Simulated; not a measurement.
The following input was run with an electronic-structure code.

```yaml
crystal:
  lattice:
    - [3.8738995443, 0.0, 0.0]
    - [-1.9369497722, 3.3548954171, 0.0]
    - [0.0, 0.0, 27.2168078988]
  atoms:
    - { symbol: P, position: [0.0, 0.0, 0.3123070138] }
    - { symbol: Al, position: [0.3333333333, 0.6666666667, 0.341360988] }
    - { symbol: P, position: [0.3333333333, 0.6666666667, 0.4285229104] }
    - { symbol: Al, position: [0.6666666667, 0.3333333333, 0.4535428714] }
    - { symbol: P, position: [0.6666666667, 0.3333333333, 0.5456671815] }
    - { symbol: Al, position: [0.0, 0.0, 0.5669157685] }
    - { symbol: C, position: [0.3333333333, 0.6666666667, 0.531643447], spin: 1.0 }
    - { symbol: H, position: [0.3333333333, 0.6666666667, 0.5720596487] }
basis:
  ecutwfc: 500
kpoints:
  mp_grid: { grid: [9, 9, 1] }
hamiltonian:
  xc: r2scan
scf:
  occupations: { method: gaussian, width: 0.05 }
output:
  forces: true
  eigenvalues: true
  populations: true
  write_density: true
  write_potential: true
  elf: true
  volumetric_format: npy
magnetization:
  spin_polarized: true
relax:
  adjacent_minimum: "off"
  f_tol: 0.03
  max_steps: 70
  constraints: [{ sites: [0, 1, 2] }]
efield:
  axis: 3
  dipole_correction: true
  ramp_width: 0.04
```

Run as
```bash
dft run input.yaml --threads 2 --pin off --max-ram 5120MiB --backend cpu --events-out ev --progress --plain --runs-dir out
```

The calculation used DFT r2SCAN, scalar-relativistic, plane waves, PAW.

Part of what the program printed, abridged:

```
Pseudopotentials: kind: paw
Pseudopotential: P, paw, valence charge 5, recommended cutoff 500 eV (meta_gga)
Pseudopotential: Al, paw, valence charge 3, recommended cutoff 500 eV (meta_gga)
Pseudopotential: C, paw, valence charge 4, recommended cutoff 500 eV (meta_gga)
Pseudopotential: H, paw, valence charge 1, recommended cutoff 500 eV (meta_gga)
Functional definition: r2SCAN
Crystal: 8 atoms, lattice volume = 353.724 Å³
Basis set: ecut = 500 eV, 8901 PW (Γ), exchange–correlation on 120×120×800 points (64 copies of the dense FFT grid, shifted against one another)
Bands: 23, of which v1, the nominal top of the filled ones, is band 15 counted from 1 (14 counted from 0)
Symmetry: 6 space group operations
k-points: 12 of 81 (time reversal used)
Initial density: superposition of atomic densities (neutral atoms: chi_scale 0, normalization atom)
Starting moments: Σ|m| = 1 μB on 1 of 8 sites
Initial wavefunctions: pseudopotential atomic-orbital guess
Functional: x = r2scan, c = r2scan; τ floored in thin density (d = 2e-4 eV/Å³)
SCF iter   1: F=—  HF=-4163.948448 eV  |F-HF|=—  |Δ(HF+E_count)|=         —  Δρ=2.13e-2 (↑1.60e-2 ↓2.13e-2) dr2=1.80e1  dr2_τ=6.47e-2  dr2_m=1.46e-1  M=0.137 μB ∫|m|=0.413 μB  β_m=0.30  ethr=3.10e-3  p=0.000 e·Å  D=2.89e-9 V/Å  ΔV_dip= 0.00 eV  dr2_dipole=5.77e0  V_vac-E_F(+/−)=7.46/7.46 eV  ⟨swp⟩=10.0  Hψ=4236  notcnv=0  defer=10
efield: sawtooth ramp at fractional position 0.9222 (placed from the atoms, in the widest stretch of the axis that holds none; the zero of the levels goes with the place), width 0.0400; the density the first Hamiltonian is built on has a dipole p = 0.000 e·Å; the dipole correction subtracts the counter field D = 2.89e-9 V/Å, which shifts the + side's vacuum level by  0.00 eV against the − side's; the planar-averaged density in the ramp window peaks in size at 1.4e-7 e/Å³
SCF iter   2: F=—  HF=-4225.092841 eV  |F-HF|=—  |Δ(HF+E_count)|=    6.11e1  Δρ=4.91e-2 (↑4.50e-2 ↓4.91e-2) dr2=1.66e3  dr2_τ=2.70e-1  dr2_m=8.67e-2  M=0.079 μB ∫|m|=0.393 μB  β_m=0.30  ethr=3.10e-3  p=1.425 e·Å  D=7.29e-1 V/Å  ΔV_dip=-19.84 eV  dr2_dipole=1.04e3  V_vac-E_F(+/−)=-2.67/17.17 eV  ⟨swp⟩=15.1  Hψ=4740  notcnv=0  defer=101  κ⁻¹=1.0e0(r=1)
spin=Collinear: LDOS preconditioning applied to the charge; magnetization (m = ρ↑ − ρ↓) channel mixes plain (no charge-response kernel on spin).
SCF iter   3: F=—  HF=-4162.620481 eV  |F-HF|=—  |Δ(HF+E_count)|=    6.25e1  Δρ=1.53e-2 (↑1.27e-2 ↓1.53e-2) dr2=7.56e0  dr2_τ=1.50e-1  dr2_m=2.05e-2  M=0.264 μB ∫|m|=0.403 μB  β_m=0.30  ethr=3.10e-3  p=0.087 e·Å  D=4.43e-2 V/Å  ΔV_dip=-1.21 eV  dr2_dipole=1.18e-1  V_vac-E_F(+/−)=6.24/7.44 eV  ⟨swp⟩=8.5  Hψ=3070  notcnv=0  defer=79  κ⁻¹=3.8e-4(r=2)
SCF iter   4: F=—  HF=-4162.909847 eV  |F-HF|=—  |Δ(HF+E_count)|=   2.89e-1  Δρ=1.38e-2 (↑1.14e-2 ↓1.38e-2) dr2=6.74e0  dr2_τ=4.80e-3  dr2_m=1.48e-2  M=0.176 μB ∫|m|=0.387 μB  β_m=0.30  ethr=3.10e-3  p=0.018 e·Å  D=9.34e-3 V/Å  ΔV_dip=-0.25 eV  dr2_dipole=3.17e-1  V_vac-E_F(+/−)=7.27/7.53 eV  ⟨swp⟩=4.5  Hψ=1309  notcnv=0  defer=71  κ⁻¹=3.0e-5(r=3)
SCF iter   5: F=—  HF=-4162.996885 eV  |F-HF|=—  |Δ(HF+E_count)|=   8.70e-2  Δρ=1.28e-2 (↑9.87e-3 ↓1.28e-2) dr2=7.87e0  dr2_τ=9.39e-3  dr2_m=2.16e-2  M=-0.021 μB ∫|m|=0.282 μB  β_m=0.30  ethr=3.10e-3  p=-0.037 e·Å  D=-1.89e-2 V/Å  ΔV_dip=0.51 eV  dr2_dipole=3.00e0  V_vac-E_F(+/−)=7.92/7.42 eV  ⟨swp⟩=3.1  Hψ=849  notcnv=0  defer=70  κ⁻¹=2.1e-5(r=4)
SCF iter   6: F=—  HF=-4162.471569 eV  |F-HF|=—  |Δ(HF+E_count)|=   5.25e-1  Δρ=7.39e-3 (↑7.03e-3 ↓7.39e-3) dr2=1.59e1  dr2_τ=7.39e-3  dr2_m=9.42e-3  M=0.034 μB ∫|m|=0.413 μB  β_m=0.30  ethr=3.10e-3  p=0.081 e·Å  D=4.15e-2 V/Å  ΔV_dip=-1.13 eV  dr2_dipole=5.73e0  V_vac-E_F(+/−)=6.23/7.37 eV  ⟨swp⟩=5.7  Hψ=1571  notcnv=0  defer=74  κ⁻¹=9.2e-6(r=5)
SCF iter   7: F=—  HF=-4162.260996 eV  |F-HF|=—  |Δ(HF+E_count)|=   2.11e-1  Δρ=4.34e-3 (↑3.85e-3 ↓4.34e-3) dr2=5.49e-1  dr2_τ=8.03e-3  dr2_m=1.63e-2  M=-0.222 μB ∫|m|=0.386 μB  β_m=0.30  ethr=3.10e-3  p=0.273 e·Å  D=1.39e-1 V/Å  ΔV_dip=-3.79 eV  dr2_dipole=1.59e-2  V_vac-E_F(+/−)=3.08/6.88 eV  ⟨swp⟩=5.2  Hψ=1133  notcnv=0  defer=71  κ⁻¹=3.4e-6(r=6)
SCF iter   8: F=—  HF=-4162.312623 eV  |F-HF|=—  |Δ(HF+E_count)|=   5.16e-2  Δρ=3.87e-3 (↑3.87e-3 ↓3.24e-3) dr2=8.93e-1  dr2_τ=6.30e-4  dr2_m=1.86e-2  M=-0.326 μB ∫|m|=0.586 μB  β_m=0.30  ethr=1.89e-3  p=0.311 e·Å  D=1.59e-1 V/Å  ΔV_dip=-4.34 eV  dr2_dipole=3.88e-1  V_vac-E_F(+/−)=2.44/6.77 eV  ⟨swp⟩=3.4  Hψ=787  notcnv=0  defer=63  κ⁻¹=1.9e-6(r=7)
SCF iter   9: F=—  HF=-4162.303705 eV  |F-HF|=—  |Δ(HF+E_count)|=   8.92e-3  Δρ=3.91e-3 (↑3.91e-3 ↓2.19e-3) dr2=1.15e0  dr2_τ=6.68e-4  dr2_m=2.07e-2  M=-0.371 μB ∫|m|=0.801 μB  β_m=0.30  ethr=1.89e-3  p=0.277 e·Å  D=1.42e-1 V/Å  ΔV_dip=-3.86 eV  dr2_dipole=5.71e-1  V_vac-E_F(+/−)=2.81/6.67 eV  ⟨swp⟩=2.7  Hψ=652  notcnv=0  defer=64  κ⁻¹=2.7e-7(r=8)
SCF iter  10: F=—  HF=-4162.316960 eV  |F-HF|=—  |Δ(HF+E_count)|=   1.33e-2  Δρ=1.93e-3 (↑1.78e-3 ↓1.93e-3) dr2=1.69e-1  dr2_τ=7.79e-4  dr2_m=9.13e-3  M=-0.431 μB ∫|m|=0.549 μB  β_m=0.30  ethr=1.89e-3  p=0.258 e·Å  D=1.32e-1 V/Å  ΔV_dip=-3.60 eV  dr2_dipole=4.04e-2  V_vac-E_F(+/−)=2.80/6.39 eV  ⟨swp⟩=2.8  Hψ=687  notcnv=0  defer=62  κ⁻¹=1.5e-6(r=8)
SCF iter  11: F=—  HF=-4162.323363 eV  |F-HF|=—  |Δ(HF+E_count)|=   6.40e-3  Δρ=1.59e-3 (↑1.59e-3 ↓1.55e-3) dr2=1.82e-2  dr2_τ=6.18e-5  dr2_m=6.68e-3  M=-0.431 μB ∫|m|=0.599 μB  β_m=1.00  ethr=5.83e-4  p=0.243 e·Å  D=1.24e-1 V/Å  ΔV_dip=-3.38 eV  dr2_dipole=1.16e-5  V_vac-E_F(+/−)=3.00/6.38 eV  ⟨swp⟩=2.9  Hψ=786  notcnv=0  defer=61  κ⁻¹=5.4e-6(r=8)
SCF iter  12: F=—  HF=-4162.360413 eV  |F-HF|=—  |Δ(HF+E_count)|=   3.71e-2  Δρ=3.21e-3 (↑3.21e-3 ↓1.17e-3) dr2=1.02e0  dr2_τ=7.25e-4  dr2_m=9.49e-3  M=-0.571 μB ∫|m|=0.875 μB  β_m=0.30  ethr=6.29e-5  p=0.199 e·Å  D=1.02e-1 V/Å  ΔV_dip=-2.78 eV  dr2_dipole=3.92e-1  V_vac-E_F(+/−)=3.50/6.27 eV  ⟨swp⟩=4.5  Hψ=1180  notcnv=0  defer=63  κ⁻¹=4.9e-6(r=8)
SCF iter  13: F=—  HF=-4162.358970 eV  |F-HF|=—  |Δ(HF+E_count)|=   1.44e-3  Δρ=2.52e-3 (↑2.52e-3 ↓8.55e-4) dr2=6.72e-1  dr2_τ=3.38e-5  dr2_m=5.18e-3  M=-0.523 μB ∫|m|=0.895 μB  β_m=1.00  ethr=6.29e-5  p=0.194 e·Å  D=9.95e-2 V/Å  ΔV_dip=-2.71 eV  dr2_dipole=2.60e-1  V_vac-E_F(+/−)=3.44/6.14 eV  ⟨swp⟩=2.9  Hψ=963  notcnv=0  defer=64  κ⁻¹=4.1e-6(r=8)
SCF iter  14: F=—  HF=-4162.374106 eV  |F-HF|=—  |Δ(HF+E_count)|=   1.51e-2  Δρ=2.46e-3 (↑2.46e-3 ↓8.95e-4) dr2=1.01e0  dr2_τ=7.25e-5  dr2_m=2.51e-3  M=-0.480 μB ∫|m|=1.079 μB  β_m=1.00  ethr=6.29e-5  p=0.193 e·Å  D=9.88e-2 V/Å  ΔV_dip=-2.69 eV  dr2_dipole=4.19e-1  V_vac-E_F(+/−)=3.32/6.01 eV  ⟨swp⟩=3.0  Hψ=1054  notcnv=0  defer=64  κ⁻¹=1.1e-5(r=8)
SCF iter  15: F=—  HF=-4162.400877 eV  |F-HF|=—  |Δ(HF+E_count)|=   2.68e-2  Δρ=2.80e-3 (↑2.80e-3 ↓1.49e-3) dr2=1.74e0  dr2_τ=8.82e-5  dr2_m=1.57e-3  M=-0.470 μB ∫|m|=1.225 μB  β_m=1.00  ethr=6.29e-5  p=0.195 e·Å  D=1.00e-1 V/Å  ΔV_dip=-2.72 eV  dr2_dipole=7.28e-1  V_vac-E_F(+/−)=3.33/6.05 eV  ⟨swp⟩=2.6  Hψ=977  notcnv=0  defer=59  κ⁻¹=1.3e-5(r=8)
   ...
efield: sawtooth ramp at fractional position 0.9222 (handed on by an earlier solve), width 0.0400; the density the first Hamiltonian is built on has a dipole p = 0.029 e·Å; the dipole correction subtracts the counter field D = 1.46e-2 V/Å, which shifts the + side's vacuum level by -0.40 eV against the − side's; the planar-averaged density in the ramp window peaks in size at 2.9e-7 e/Å³
spin=Collinear: LDOS preconditioning applied to the charge; magnetization (m = ρ↑ − ρ↓) channel mixes plain (no charge-response kernel on spin).
SCF iter   2: F=—  HF=-4164.412343 eV  |F-HF|=—  |Δ(HF+E_count)|=   3.15e-5  Δρ=3.50e-4 (↑3.47e-4 ↓3.50e-4) dr2=4.81e-3  dr2_τ=4.57e-6  dr2_m=8.00e-6  M=-0.463 μB ∫|m|=1.761 μB  β_m=1.20  ethr=1.50e-5  p=0.028 e·Å  D=1.46e-2 V/Å  ΔV_dip=-0.40 eV  dr2_dipole=1.59e-3  V_vac-E_F(+/−)=5.03/5.43 eV  ⟨swp⟩=2.4  Hψ=1021  notcnv=0  defer=76  κ⁻¹=1.0e0(r=1)
SCF iter   3: F=—  HF=-4164.412332 eV  |F-HF|=—  |Δ(HF+E_count)|=   1.14e-5  Δρ=3.56e-4 (↑3.54e-4 ↓3.56e-4) dr2=4.69e-3  dr2_τ=4.77e-6  dr2_m=8.15e-6  M=-0.461 μB ∫|m|=1.760 μB  β_m=1.20  ethr=1.50e-5  p=0.028 e·Å  D=1.46e-2 V/Å  ΔV_dip=-0.40 eV  dr2_dipole=1.47e-3  V_vac-E_F(+/−)=5.03/5.43 eV  ⟨swp⟩=1.0  Hψ=476  notcnv=0  defer=76  κ⁻¹=1.9e-3(r=2)
SCF iter   4: F=—  HF=-4164.412289 eV  |F-HF|=—  |Δ(HF+E_count)|=   4.28e-5  Δρ=3.70e-4 (↑3.43e-4 ↓3.70e-4) dr2=4.17e-3  dr2_τ=5.42e-6  dr2_m=1.44e-5  M=-0.456 μB ∫|m|=1.758 μB  β_m=1.20  ethr=1.50e-5  p=0.029 e·Å  D=1.47e-2 V/Å  ΔV_dip=-0.40 eV  dr2_dipole=1.22e-3  V_vac-E_F(+/−)=5.03/5.43 eV  ⟨swp⟩=1.1  Hψ=478  notcnv=0  defer=76  κ⁻¹=1.3e-3(r=3)
SCF iter   5: F=—  HF=-4164.412345 eV  |F-HF|=—  |Δ(HF+E_count)|=   5.59e-5  Δρ=3.61e-4 (↑3.55e-4 ↓3.61e-4) dr2=1.24e-2  dr2_τ=9.07e-6  dr2_m=1.09e-4  M=-0.461 μB ∫|m|=1.773 μB  β_m=1.20  ethr=1.44e-5  p=0.031 e·Å  D=1.60e-2 V/Å  ΔV_dip=-0.44 eV  dr2_dipole=6.34e-3  V_vac-E_F(+/−)=5.02/5.46 eV  ⟨swp⟩=1.2  Hψ=483  notcnv=0  defer=76  κ⁻¹=2.8e-5(r=4)
SCF iter   6: F=—  HF=-4164.412284 eV  |F-HF|=—  |Δ(HF+E_count)|=   6.05e-5  Δρ=2.57e-4 (↑2.53e-4 ↓2.57e-4) dr2=6.36e-3  dr2_τ=5.91e-6  dr2_m=5.04e-5  M=-0.461 μB ∫|m|=1.768 μB  β_m=1.20  ethr=1.44e-5  p=0.030 e·Å  D=1.53e-2 V/Å  ΔV_dip=-0.42 eV  dr2_dipole=3.17e-3  V_vac-E_F(+/−)=5.03/5.45 eV  ⟨swp⟩=1.0  Hψ=477  notcnv=0  defer=76  κ⁻¹=2.2e-5(r=5)
SCF iter   7: F=—  HF=-4164.412218 eV  |F-HF|=—  |Δ(HF+E_count)|=   6.61e-5  Δρ=1.64e-4 (↑1.64e-4 ↓1.30e-4) dr2=2.72e-3  dr2_τ=2.22e-6  dr2_m=3.18e-5  M=-0.458 μB ∫|m|=1.764 μB  β_m=1.20  ethr=1.44e-5  p=0.029 e·Å  D=1.51e-2 V/Å  ΔV_dip=-0.41 eV  dr2_dipole=1.37e-3  V_vac-E_F(+/−)=5.03/5.44 eV  ⟨swp⟩=1.2  Hψ=483  notcnv=0  defer=76  κ⁻¹=2.1e-5(r=6)
SCF iter   8: F=—  HF=-4164.412215 eV  |F-HF|=—  |Δ(HF+E_count)|=   3.18e-6  Δρ=6.70e-5 (↑6.70e-5 ↓5.74e-5) dr2=4.39e-4  dr2_τ=6.50e-7  dr2_m=6.92e-6  M=-0.458 μB ∫|m|=1.755 μB  β_m=1.20  ethr=9.37e-6  p=0.028 e·Å  D=1.45e-2 V/Å  ΔV_dip=-0.39 eV  dr2_dipole=2.24e-4  V_vac-E_F(+/−)=5.04/5.43 eV  ⟨swp⟩=1.2  Hψ=484  notcnv=0  defer=76  κ⁻¹=1.5e-5(r=7)
SCF iter   9: F=—  HF=-4164.412242 eV  |F-HF|=—  |Δ(HF+E_count)|=   2.74e-5  Δρ=2.26e-5 (↑2.26e-5 ↓1.53e-5) dr2=4.50e-6  dr2_τ=7.69e-8  dr2_m=4.56e-7  M=-0.459 μB ∫|m|=1.748 μB  β_m=1.20  ethr=1.51e-6  p=0.027 e·Å  D=1.40e-2 V/Å  ΔV_dip=-0.38 eV  dr2_dipole=7.78e-7  V_vac-E_F(+/−)=5.04/5.42 eV  ⟨swp⟩=2.0  Hψ=626  notcnv=0  defer=76  κ⁻¹=1.4e-5(r=8)
SCF iter  10: F=—  HF=-4164.412105 eV  |F-HF|=—  |Δ(HF+E_count)|=   1.38e-4  Δρ=1.96e-5 (↑1.96e-5 ↓1.03e-5) dr2=1.27e-5  dr2_τ=3.77e-8  dr2_m=3.54e-7  M=-0.461 μB ∫|m|=1.748 μB  β_m=1.20  ethr=1.55e-8  p=0.027 e·Å  D=1.40e-2 V/Å  ΔV_dip=-0.38 eV  dr2_dipole=6.05e-6  V_vac-E_F(+/−)=5.04/5.42 eV  ⟨swp⟩=2.2  Hψ=866  notcnv=0  defer=76  κ⁻¹=1.4e-5(r=8)
SCF iter  11: F=—  HF=-4164.412107 eV  |F-HF|=—  |Δ(HF+E_count)|=   2.50e-6  Δρ=1.32e-5 (↑1.32e-5 ↓7.56e-6) dr2=1.79e-5  dr2_τ=1.31e-8  dr2_m=1.57e-7  M=-0.463 μB ∫|m|=1.747 μB  β_m=1.20  ethr=1.55e-8  p=0.027 e·Å  D=1.39e-2 V/Å  ΔV_dip=-0.38 eV  dr2_dipole=9.33e-6  V_vac-E_F(+/−)=5.04/5.42 eV  ⟨swp⟩=2.0  Hψ=816  notcnv=0  defer=76  κ⁻¹=1.3e-5(r=8)
SCF iter  12: F=—  HF=-4164.412107 eV  |F-HF|=—  |Δ(HF+E_count)|=   2.64e-7  Δρ=5.84e-6 (↑5.21e-6 ↓5.84e-6) dr2=1.08e-6  dr2_τ=1.66e-9  dr2_m=9.34e-9  M=-0.463 μB ∫|m|=1.746 μB  β_m=1.20  ethr=1.55e-8  p=0.027 e·Å  D=1.38e-2 V/Å  ΔV_dip=-0.38 eV  dr2_dipole=2.19e-7  V_vac-E_F(+/−)=5.04/5.42 eV  ⟨swp⟩=2.0  Hψ=694  notcnv=0  defer=76  κ⁻¹=6.8e-6(r=8)
SCF iter  13: F=—  HF=-4164.412107 eV  |F-HF|=—  |Δ(HF+E_count)|=   8.80e-8  Δρ=3.49e-6 (↑3.28e-6 ↓3.49e-6) dr2=4.48e-7  dr2_τ=1.08e-9  dr2_m=6.22e-9  M=-0.463 μB ∫|m|=1.746 μB  β_m=1.20  ethr=3.72e-9  p=0.027 e·Å  D=1.38e-2 V/Å  ΔV_dip=-0.38 eV  dr2_dipole=1.74e-7  V_vac-E_F(+/−)=5.04/5.42 eV  ⟨swp⟩=2.2  Hψ=738  notcnv=0  defer=76  κ⁻¹=1.0e-5(r=8)
SCF iter  14: F=—  HF=-4164.412107 eV  |F-HF|=—  |Δ(HF+E_count)|=   5.84e-8  Δρ=1.99e-6 (↑1.99e-6 ↓1.65e-6) dr2=2.19e-7  dr2_τ=2.31e-10  dr2_m=2.40e-9  M=-0.463 μB ∫|m|=1.746 μB  β_m=1.20  ethr=1.54e-9  p=0.027 e·Å  D=1.38e-2 V/Å  ΔV_dip=-0.38 eV  dr2_dipole=9.15e-8  V_vac-E_F(+/−)=5.04/5.42 eV  ⟨swp⟩=2.1  Hψ=792  notcnv=0  defer=76  κ⁻¹=4.3e-6(r=8)
SCF iter  15: F=-4164.412107 eV  HF=-4164.412107 eV  |F-HF|=1.36e-8  |Δ(HF+E_count)|=   2.39e-8  Δρ=8.71e-7 (↑8.71e-7 ↓7.08e-7) dr2=2.67e-8  dr2_τ=4.14e-11  dr2_m=6.04e-10  M=-0.463 μB ∫|m|=1.746 μB  ethr=3.45e-10  p=0.027 e·Å  D=1.38e-2 V/Å  ΔV_dip=-0.38 eV  dr2_dipole=1.10e-8  V_vac-E_F(+/−)=5.04/5.42 eV  ⟨swp⟩=15.5  Hψ=4510  notcnv=0
SCF 22 converged in 15 iterations: F = -4164.412107 eV  dr2 = 2.67e-8
relax step  22: F+E_penalty+E_count = -4164.41210713 eV  Δ(F+E_penalty+E_count) = -4.726e-4 eV  max|allowed force component| = 7.909e-3 eV/Å  Δτ_max = 0.0218 Å  (15 SCF iters, accepted)
SCF iter   1: F=—  HF=-4164.412107 eV  |F-HF|=—  |Δ(HF+E_count)|=         —  Δρ=8.72e-7 (↑8.72e-7 ↓7.09e-7) dr2=2.67e-8  dr2_τ=4.13e-11  dr2_m=6.04e-10  M=-0.463 μB ∫|m|=1.746 μB  β_m=1.20  ethr=8.47e-11  p=0.027 e·Å  D=1.38e-2 V/Å  ΔV_dip=-0.38 eV  dr2_dipole=1.10e-8  V_vac-E_F(+/−)=5.04/5.42 eV  ⟨swp⟩=1.0  Hψ=2040  notcnv=0
efield: sawtooth ramp at fractional position 0.9222 (kept from the solve that this one continues, or follows in the run), width 0.0400; the density the first Hamiltonian is built on has a dipole p = 0.027 e·Å; the dipole correction subtracts the counter field D = 1.38e-2 V/Å, which shifts the + side's vacuum level by -0.38 eV against the − side's; the planar-averaged density in the ramp window peaks in size at 2.4e-7 e/Å³
spin=Collinear: LDOS preconditioning applied to the charge; magnetization (m = ρ↑ − ρ↓) channel mixes plain (no charge-response kernel on spin).
SCF iter   2: F=-4164.412107 eV  HF=-4164.412107 eV  |F-HF|=9.81e-8  |Δ(HF+E_count)|=   2.61e-8  Δρ=8.24e-7 (↑8.24e-7 ↓6.99e-7) dr2=8.69e-8  dr2_τ=4.17e-11  dr2_m=4.07e-10  M=-0.463 μB ∫|m|=1.746 μB  ethr=8.47e-11  p=0.027 e·Å  D=1.38e-2 V/Å  ΔV_dip=-0.38 eV  dr2_dipole=4.07e-8  V_vac-E_F(+/−)=5.04/5.42 eV  ⟨swp⟩=9.6  Hψ=3646  notcnv=0
SCF 23 converged in 2 iterations: F = -4164.412107 eV  dr2 = 8.69e-8
WARN: The output density's exchange-correlation potential varies sharply where the density is thin. Do not read a vacuum level from v_tot or v_xc, or from such a field of the output density. On a cell that repeats whose density bears no net charge and no dipole along the vacuum's axis use v_es (v_loc + v_h of the components); under efield.dipole_correction with no amplitude use v_es + v_field, which holds any external_charges[].barrier, or the levels of the report's work_function block, which leave it out; under a non-zero efield.amplitude the vacuum is tilted and has no level; on a cell that repeats and bears such a dipole with no correction it is tilted too, and efield.dipole_correction wi ...
SCF converged after 2 iterations
Stability not checked: this state was not tested for a lower state beside it, because the mixer in use, unlike msr1, does not test its closes by its own steps (another_mixer; see scf.mixing.algorithm and scf.lower_state_search)
Magnetization: -0.4626 μB (14.2687 up, 14.7313 down)
Absolute magnetization: 1.7506 μB (∫|ρ↑−ρ↓|, with the PAW one-centre terms)
Spin contamination: 0.5049 ħ² per cell (⟨S²⟩ above its minimum at these occupations)
Per-site moments (μB) at R_I (Å): [(-0.29918800, 0.97856108), (-0.00036155, 0.97856108), (-0.07574467, 0.97823329), (0.00772623, 0.97157325), (-0.12735845, 0.97157325), (-0.00980015, 0.98724569), (0.11054009, 0.45885784), (-0.00611937, 0.45885784)]
Free energy (F): -4164.412107 eV
Harris-Foulkes:  -4164.412107 eV  (|F-HF|=9.81e-8)
Internal energy: -4164.407007 eV  (E = F + TS)
E sigma→0 (E₀):  -4164.409557 eV
Entropy (-TS):   -0.005100 eV (-0.638 meV/atom)
Fermi energy:    -1.333906 eV
Dipole field:    D = 0.014021 V/Å  (p = 0.027407 e·Å, saw-weighted, corrected)
Work function:   Φ+ = 5.0419 eV   Φ− = 5.4235 eV
Levels:          The Fermi level and band energies are counted from a zero that moves with the ramp; work functions are not
--- Per-component energies (eV) ---
  E_band       = -178.721684
  E_kinetic    = 369.454043
  E_local      = -9827.070532  (includes V_loc(G=0)·N_el)
  E_nonlocal   = 157.149879
  E_hartree    = 4751.726336
  E_xc         = -335.848045
  E_vxc        = -358.677758  (∫ρ·V_xc dr)
  E_paw        = -3246.871788  (= ΣΔE_a)
  E_vpaw       = -39.578013  (= ΣTr[D̂ρ^β])
  E_aug_tail   = -0.000474  (compensation charges beyond the density's cutoff)
  E_vtau       = 16.888666  (kinetic-family band-sum trace: ∫τ·v_τ [+ j·A + Jᵃ·Aᵃ] dr)
  E_efield     = 0.000192  (sawtooth field / dipole correction)
  E_vefield    = -0.352143  (∫n·V_field dr)
  E_ewald      = 3967.531005
  E_core_change = -0.477624  (= ΣΔE_core)
  E_smearing   = -0.005100  (= −TS)
--- Forces (eV/Å), atoms counted from 1 ---
  atom   1  P      0.00000000     0.00000000     0.65861967
  atom   2  Al     0.00000000     0.00000000    -0.80125472
  atom   3  P      0.00000000     0.00000000     0.14090778
  atom   4  Al     0.00000000     0.00000000     0.00404206
  atom   5  P      0.00000000     0.00000000    -0.00789763
  atom   6  Al     0.00000000     0.00000000     0.00687208
  atom   7  C      0.00000000     0.00000000     0.00568135
  atom   8  H      0.00000000     0.00000000    -0.00700751
--- Band table (eV; the first three rows and the last of 24) ---
  k-point 0 ↑: bands = ["-13.5813", "-13.1751", "-12.0233", "-11.3636", "-6.6793", "-5.0559", "-2.5712", "-2.3456", "-2.3456", "-1.8038", "-1.8038", "-1.6281", "-1.6281", "-1.1638", "-0.8875", "-0.8875", "1.8738", "2.0223", "2.9322", "2.9709", "3.5639", "3.5639", "3.6860"]
  k-point 1 ↑: bands = ["-13.4770", "-13.0651", "-11.9130", "-11.3058", "-6.6184", "-5.0484", "-3.1937", "-2.8137", "-2.5605", "-2.4028", "-2.0793", "-2.0503", "-1.7715", "-1.4200", "-1.0091", "-0.7485", "2.3263", "2.4951", "3.1855", "3.4085", "3.6533", "3.7887", "3.8651"]
  k-point 2 ↑: bands = ["-13.1915", "-12.7500", "-11.6073", "-11.1496", "-6.5080", "-5.2043", "-4.4645", "-3.9884", "-3.5359", "-2.9958", "-2.5463", "-2.2572", "-2.1070", "-1.9933", "-1.0995", "-0.6427", "2.0669", "2.5975", "2.9638", "3.5230", "4.0240", "4.4490", "4.4796"]
  k-point 11 ↓: bands = ["-11.6521", "-11.5643", "-11.2091", "-11.1697", "-6.7883", "-6.4815", "-6.3164", "-5.5409", "-5.2128", "-4.8507", "-4.1091", "-3.7905", "-2.7872", "-2.3512", "-1.8998", "-0.9251", "2.4634", "2.6749", "3.3224", "5.0148", "5.3578", "5.4877", "5.5904"]
--- Relaxed structure (22 steps of the walk, 20 accepted, 0 SCFs on fresh bases) ---
  F+E_penalty+E_count = -4164.41210713 eV   max|allowed force component| = 7.909e-3 eV/Å
  atoms:
    - { symbol: P, position: [0.0, 0.0, 0.31230701] }
    - { symbol: Al, position: [0.33333333, 0.66666666, 0.34136098] }
    - { symbol: P, position: [0.33333333, 0.66666666, 0.42852291] }
    - { symbol: Al, position: [0.66666666, 0.33333333, 0.45748917] }
    - { symbol: P, position: [0.66666666, 0.33333333, 0.54402868] }
    - { symbol: Al, position: [0.0, 0.0, 0.59111715] }
    - { symbol: C, position: [0.33333333, 0.66666666, 0.62241540] }
    - { symbol: H, position: [0.33333333, 0.66666666, 0.66328657] }
--- Löwdin populations: 8 sites ---
  site symbol q [e]    m [muB]
     0      P      5.2150    -0.6808
     1     Al      2.6117     0.0524
     2      P      5.3341    -0.1353
     3     Al      2.5863     0.0341
     4      P      5.0836    -0.2518
     5     Al      2.4868    -0.0480
     6      C      4.5862     0.5839
     7      H      0.8146    -0.0178
  spilling = 0.009718 (of n_electrons = 29.000000)
```

The relaxation met its thresholds.

It took 17 min on 2 threads of Arm Neoverse V2, on a shared host, peak memory 1.4 GiB.

The state reached may not be the lowest one.